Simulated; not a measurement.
PbO (Litharge) under changes of volume

One of the cells (19.940 Å³/atom); the others are scaled copies at fixed shape and fractional positions:

```
CELL_PARAMETERS angstrom
3.99000 0.00000 0.00000
0.00000 3.99000 0.00000
0.00000 0.00000 5.01000
ATOMIC_POSITIONS crystal
Pb 0.50000 0.00000 0.76000
Pb 0.00000 0.50000 0.24000
O 0.50000 0.50000 0.00000
O 0.00000 0.00000 0.00000
```

| Quantity | Value |
| --- | --- |
| Program | unnamed code |
| Functional | r2SCAN |
| Potentials or basis | all-electron LAPW, scalar-relativistic |
| Cutoff | 294 eV (chosen from the basis error) |
| Basis error allowed | 0.002 eV/atom |
| k mesh | 7 × 7 × 6 |
| Occupations | fermi-dirac, width 0.05 eV |
| Spin | no spin polarisation |

```csv
volume (Å³/atom),energy over the lowest point (meV/atom),pressure (GPa),gap on the mesh (eV),largest force (eV/Å)
18.744,?,?,?,?
19.142,7.50,3.5,1.64,0.163
19.541,1.38,1.5,1.68,0.129
19.940,0.00,-0.3,1.71,0.400
20.339,2.85,-1.9,1.74,0.650
20.738,9.51,-3.4,1.77,0.882
21.136,19.55,-4.7,1.79,1.098
```

**Question.** What does the run at 18.744 Å³/atom give?

**Answer.** Energy over the lowest point 18.91 meV/atom; pressure 5.7 GPa; gap on the mesh 1.60 eV; largest force 0.479 eV/Å.

Worked out: A Birch-Murnaghan fit of order 3 (a polynomial in V^(-2/3)) to the other rows has its minimum at 19.86 Å³/atom with B0 = V·E''(V) = 86 GPa and B' = 4.4 at fixed shape and positions, which overstates the stiffness. It gives 18.86 meV/atom at 18.744 Å³/atom, against the run's 18.91, and -dE/dV = 5.7 GPa, against 5.7. A straight line through the other rows of the gap, of slope 1.52 eV per unit of ln V, extrapolates to 1.61 eV, against the run's 1.60.

Energies are extrapolated to zero smearing.

Caveats: spin-orbit coupling is left out, which as a rule narrows the gap of such compounds by several tenths of an eV; an odd mesh through Γ misses points on the zone boundary, where band edges often lie; forces of over 1 eV/Å show positions far from the minimum, so gaps and moduli don't describe the material at rest (some runs).

The runs don't all hold the same shells in valence.

Timing: 7 timed runs behind this (r2SCAN single point; inputs of 4 atoms) needed 35 to 40 s of wall time each (median 37 s), on 2 threads of Arm Neoverse V2. Launch command: `dft run input.yaml --threads 2 --pin off --max-ram 8192MiB --backend cpu --events-out ev --progress --plain --runs-dir out`. The hosts were shared with other jobs. The program was a development build.
